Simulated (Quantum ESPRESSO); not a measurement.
## MoRu under changes of volume

One of the cells (14.910 Å³/atom); the others are scaled copies at fixed shape and fractional positions:

```
Ru Mo
1.0
     2.77741    0.00000    0.00000
    -1.38871    2.40531    0.00000
     0.00000    0.00000    4.46371
Ru Mo
1 1
Direct
  0.33333 0.66667 0.50000
  0.66667 0.33333 0.00000
```

The cell comes from a database or a generator and needn't be the stable form of this composition.

```yaml
Program: Quantum ESPRESSO 7.5
Functional: r2SCAN
Potentials_or_basis: SG15 PBE 1.2
Cutoff: 952 eV
Density_cutoff: 3810 eV
k_mesh: 8 × 8 × 4
Occupations: fermi-dirac, width 0.05 eV
Spin: no spin polarisation
```

```tsv
volume (Å³/atom)	energy over the lowest point (meV/atom)	pressure (GPa)
14.015	11.26	9.5
14.314	0.00	2.6
14.612	0.88	-3.5
14.910	12.63	-9.1
15.208	?	?
15.506	64.26	-18.4
15.805	102.20	-22.3
```

Q: What does the run at 15.208 Å³/atom give?

A: Energy over the lowest point 34.09 meV/atom; pressure -14.0 GPa.

Worked out: A Birch-Murnaghan fit of order 3 (a polynomial in V^(-2/3)) to the other rows has its minimum at 14.44 Å³/atom with B0 = V·E''(V) = 302 GPa and B' = 4.5 at fixed shape and positions, which overstates the stiffness. It gives 34.12 meV/atom at 15.208 Å³/atom, against the run's 34.09, and -dE/dV = -14.0 GPa, against -14.0.

Energies are extrapolated to zero smearing.

Caveats: the potentials were made for another functional, which shifts forces and pressure.

Time and hardware: 7 timed runs behind this (r2SCAN single point; inputs of 2 atoms) took 1.7 to 2.1 min of wall time each (median 1.9 min), on 2 MPI ranks of Intel Xeon 6975P-C (Granite Rapids). Launch command: `OMP_NUM_THREADS=1 mpirun -n 2 pw.x -nk 2 -in pw.in > pw.out`. The hosts were shared with other jobs.
